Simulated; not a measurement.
A 6-atom cell of MgF2 started from a crystallographic database, relaxed with r2SCAN in a PAW code. Space group P4_2/mnm (No. 136), tetragonal; conventional cell a = 4.622 Å, c = 3.046 Å, 10.85 Å³ an atom. Mg has 6 F at 1.98–1.99 Å; F has 3 Mg at 1.98–1.99 Å.

The axes x, y and z are those of this cell:
```xyz
6
Lattice="4.6220 0.0000 0.0000 0.0000 4.6220 0.0000 0.0000 0.0000 3.0461" Properties=species:S:1:pos:R:3 pbc="T T T"
Mg    0.0000    0.0000    0.0000
Mg    2.3110    2.3110    1.5231
F     1.4002    1.4002    0.0000
F     0.9108    3.7113    1.5231
F     3.2218    3.2218    0.0000
F     3.7113    0.9108    1.5231
```

Unstrained: With PBE the gap is 7.159 eV and direct, at Γ. With r2SCAN the gap is 8.071 eV and direct, at Γ. The HSE06 gap is direct at Γ: 9.471 eV. Meshes: PBE 6×6×8, r2SCAN 6×6×8, HSE06 4×4×6. Strains are changes of length per length, and xy shears are angles. After each strain the atoms were relaxed again with r2SCAN within the symmetry that the strain leaves, so tilts or polar shifts that break it weren't tested; points keep the names that they have in the unstrained zone. Spin-unpolarised throughout; all numbers are computed.

(1) Apply biaxial +4.74 % in x and y, z held. How far does the gap move, against the unstrained cell?

(2) Apply xy shear, engineering strain (angle) +1.88 %. How far does the gap move, against the unstrained cell?

(3) Estimate what isotropic +4.46 % on every length does to the gap.

(4) Order the strained cells by their HSE06 gap, smallest first.
A. isotropic +4.46 % on every length
B. biaxial +4.74 % in x and y, z held
C. xy shear, engineering strain (angle) +1.88 %

Results:

(1) PBE: the gap goes from 7.159 to 6.619 eV (-0.540 eV). r2SCAN: the gap goes from 8.071 to 7.521 eV (-0.550 eV). HSE06: the gap goes from 9.471 to 8.899 eV (-0.572 eV). The r2SCAN energy rises by 31.4 meV an atom.

(2) PBE: the gap goes from 7.159 to 7.158 eV (-0.001 eV). r2SCAN: the gap goes from 8.071 to 8.070 eV (-0.001 eV). HSE06: the gap goes from 9.471 to 9.471 eV (0.000 eV). The r2SCAN energy rises by 1.2 meV an atom.

(3) PBE: the gap goes from 7.159 to 6.315 eV (-0.844 eV). r2SCAN: the gap goes from 8.071 to 7.206 eV (-0.865 eV). HSE06: the gap goes from 9.471 to 8.574 eV (-0.897 eV). The r2SCAN energy rises by 55.0 meV an atom.

(4) A (8.57 eV), B (8.90 eV), C (9.47 eV).

The meshes of the hybrids are coarse, so their gaps aren't converged to the digits shown.

Wall time of the runs with 6 atoms in the input: PBE single point (4 runs), 3.3 to 4.2 s each; r2SCAN single point (4 runs), 6.8 to 11 s each; HSE06 single point (4 runs), 54 to 76 s each. They ran on 4 threads of Arm Neoverse N1. Launch command: `dft run input.yaml --threads 4 --pin off --max-ram 4608MiB --backend cpu --events-out ev --progress --plain --runs-dir out`. Each time covers all that its run computed. The hosts were shared, and the program was a development build.
